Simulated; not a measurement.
Wanted: the native input for a run.

| Property | Result |
| --- | --- |
| Task | single point |
| Functional | PBEsol |
| Potentials or basis | built-in PAW |
| Cutoff | 420 eV (not typed: the program's choice for these potentials) |
| k mesh | 8 × 8 × 8 |
| Occupations | fermi-dirac, width 0.05 eV |
| Spin | collinear spin, ferromagnetic start |
| Starting moments | [0.0, 4.0] μB |

MnSe:

```xyz
2
Lattice="0.0000 2.7343 2.7343 2.7343 0.0000 2.7343 2.7343 2.7343 0.0000" Properties=species:S:1:pos:R:3 pbc="T T T"
Se    2.7714    2.7681    2.6930
Mn   -0.0101   -0.0433    0.0388
```

The cell is a database's computed one.

The cell isn't the ideal one: atoms moved at random, drawn with an rms of 0.05 Å.

One way to write it, as run:

input.yaml

```yaml
crystal:
  lattice:
    - [0.0, 2.7342916492, 2.7342916492]
    - [2.7342916492, 0.0, 2.7342916492]
    - [2.7342916492, 2.7342916492, 0.0]
  atoms:
    - { symbol: Se, position: [0.491839, 0.493054, 0.52051] }
    - { symbol: Mn, position: [0.00102, 0.013162, -0.016852], spin: 4.0 }
hamiltonian:
  xc: pbesol
  pseudopotentials: { kind: paw }
magnetization:
  spin_polarized: true
kpoints:
  mp_grid: { grid: [8, 8, 8] }
scf:
  occupations: { method: fermi_dirac, width: 0.05 }
output:
  forces: true
  stress: true
  eigenvalues: true
```

Potentials or basis: built-in PAW.

Run with:

```sh
$ dft run input.yaml --threads 2 --pin off --max-ram 5632MiB --backend cpu --events-out ev --progress --plain --runs-dir out
```

It gave:

```yaml
Pressure: -5.8 GPa
Largest_force: 0.239 eV/Å
Band_gap_on_the_k_mesh: none (metal or under the smearing width)
Net_moment: 4.70 μB per cell
Absolute_moment: 4.70 μB per cell
Site_moments: Se +0.10; Mn +4.22 μB
```

Caveat: a cell with one magnetic atom can't hold antiferromagnetic order, which such compounds often take; semilocal functionals often make such compounds metallic where correlation or magnetic order opens a gap, which also shifts bond lengths; the PAW data sets come from PBE, with cores solved anew for the run's functional, which leaves a small shift of forces and pressure.

Run time: 33 s on 2 threads of Arm Neoverse V2, on a shared host, peak memory 0.68 GiB.
